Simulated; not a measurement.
## ZrC: band structure with r2SCAN

The system is ZrC.

```xyz
4
Lattice="3.3915 0.0000 0.0000 -1.6957 2.9371 0.0000 0.0000 0.0000 5.2901" Properties=species:S:1:pos:R:3 pbc="T T T"
Zr    1.6957    0.9790    3.9675
Zr    0.0000    1.9581    1.3225
C     0.0000    0.0000    2.6450
C     0.0000    0.0000    0.0000
```

The cell comes from a database or a generator and needn't be the stable form of this composition.

```yaml
Program: an electronic-structure code
Task: band structure
Functional: r2SCAN
Potentials_or_basis: all-electron LAPW, scalar-relativistic
Cutoff: 235 eV (chosen from the basis error)
Basis_error_allowed: 0.002 eV/atom
k_mesh: 9 × 9 × 5
Occupations: fermi-dirac, width 0.05 eV
Spin: no spin polarisation
```

```json
{
  "Pressure": "-2.2 GPa",
  "Band gap along the path": "none (metal or under the smearing width)"
}
```

Stress tensor (GPa, compression positive):
```
-3.63  0.00  0.00
 0.00 -3.63  0.00
 0.00  0.00  0.62
```

Levels at the corners of the path, in eV from the Fermi level:
```
point  band 34  band 35  band 36  band 37  band 38  band 39
    Γ    -1.33    -1.33     1.10     1.35     1.35     1.72
    M    -3.11    -1.50    -1.01     1.52     4.29     4.39
    K    -3.44    -3.44     0.52     1.10     1.10     4.48
    Γ    -1.33    -1.33     1.10     1.35     1.35     1.72
    A    -2.66    -2.66    -2.66     3.51     3.51     3.51
    L    -2.87    -2.36    -2.36     1.52     1.52     4.17
    H    -2.35    -2.04    -2.04     1.80     1.80     3.20
    A    -2.66    -2.66    -2.66     3.51     3.51     3.51
```

It took 15 s on 2 threads of Arm Neoverse V2 (shared host), peak memory 0.44 GiB.
